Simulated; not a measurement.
## Structures of CuCl: which is lowest?

Plane-wave DFT with scalar-relativistic PAW potentials, cutoff 420 eV, Γ-centred meshes chosen by cell and gap, Gaussian smearing with energies taken to zero width. Every cell was relaxed (cell and atoms) in a run of its own, within the symmetry of its start. Functional: PBE.

Relaxed structures (starts from databases or built by putting these elements on another compound's sites):
A. F-43m, 2 atoms in the computed cell, a = 5.424 Å; sites (symmetry × multiplicity) Cu -43m × 4, Cl -43m × 4; start: database
B. Fm-3m, 2 atoms in the computed cell, a = 5.140 Å; sites (symmetry × multiplicity) Cu m-3m × 4, Cl m-3m × 4; start: built

**Question.** Rank them by energy. Could pressure change the order?

**Answer.**
| structure | group | E − E(lowest) (meV/atom) | V (Å³/atom) | gap on mesh (eV) |
| --- | --- | --- | --- | --- |
| A | F-43m | 0.0 | 19.95 | 0.53 |
| B | Fm-3m | 178 | 16.98 | 0.26 |

A is lowest, 178 meV/atom under B. B is denser by 2.97 Å³/atom, so pressure favours it: ΔE/ΔV, with ΔE in eV and 1 eV/Å³ = 160.2 GPa, gives about 10 GPa for equal enthalpy if both cells were rigid, a rough figure since the two compress differently. Other structures may lie lower than all of these, and vibrations aren't counted.

Timing: of two timed runs behind this (PBE cell relaxation; inputs of 2 atoms), the shorter took 5.3 s of wall time and the longer 95 s, on one thread of Arm Neoverse V1 (where recorded). Launch command of the longer: `dft run input.yaml --threads 1 --pin off --max-ram 2560MiB --backend cpu --events-out ev --progress --plain --runs-dir out`. Some hosts were shared, and the program was a development build.
